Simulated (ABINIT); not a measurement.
Runs of ABINIT 10.8.3 (patched build) on HgS. Symmetry: F-43m, No. 216, cubic system. The conventional cell has a = 5.852 Å, b = 5.852 Å, c = 5.852 Å, α = 90.00°, β = 90.00°, γ = 90.00°. Hg (site symmetry -43m) has 4 S at 2.53 Å as nearest neighbours. S (site symmetry -43m) is surrounded by 4 Hg at 2.53 Å. Measurements of this composition are mostly on another form, of space group No. 152.

| task | level | potentials or basis | k mesh | cutoff (eV) | fine-grid cutoff | mesh quality | gap on the mesh (eV) | pressure (GPa) |
| --- | --- | --- | --- | --- | --- | --- | --- | --- |
| single point | PBEsol | JTH PAW PBE v2.0 | 3 × 3 × 3 | 544 | 1088.46 eV | coarse | none | (b) |
| band structure | PW91 | PseudoDojo NC SR PBE v0.4.1 standard | 8 × 8 × 8 | 898 | - | not flagged | none | 4.1 |
| single point | LDA | JTH PAW LDA v2.0 | 3 × 3 × 3 | 544 | 1088.46 eV | coarse | none | -0.2 |
| single point | PBE | JTH PAW PBE v2.0 | 6 × 6 × 6 | 544 | 1088.46 eV | not flagged | none | (a) |
| band structure | HCTH407 | JTH PAW PBE v2.0 | 8 × 8 × 8 | 544 | 1088.46 eV | not flagged | none | 6.1 |

Alike in all rows: no spin polarisation; cell as given; smearing fermi-dirac 0.05 eV.

Task: Estimate the missing entries.

Result: (a) 4.4; (b) 2.0.

Caveats: some runs use coarse meshes; the PAW data sets were made with another functional, which shifts forces and pressure a little (some runs); spin-orbit coupling is left out, which moves the levels of the heavy elements (some runs); the potentials were made for another functional, which shifts forces and pressure (some runs).

A k mesh can miss the band edges, and the runs leave out spin-orbit coupling on Hg.

A gap of «none» marks a metal or a gap under the smearing width.

The runs don't all hold the same shells in valence.

Wall time of the runs with 2 atoms in the input: LDA single point, 4.5 s; PBE single point, 14 s; PBEsol single point, 17 s; HCTH407 band structure, 87 s; PW91 band structure, 2.4 min. They ran on one thread of Intel Xeon 6975P-C (Granite Rapids). Launch command: `abinit run.abi > log 2>&1`. The times give a sense of scale, and aren't a controlled comparison. The hosts were shared with other jobs.
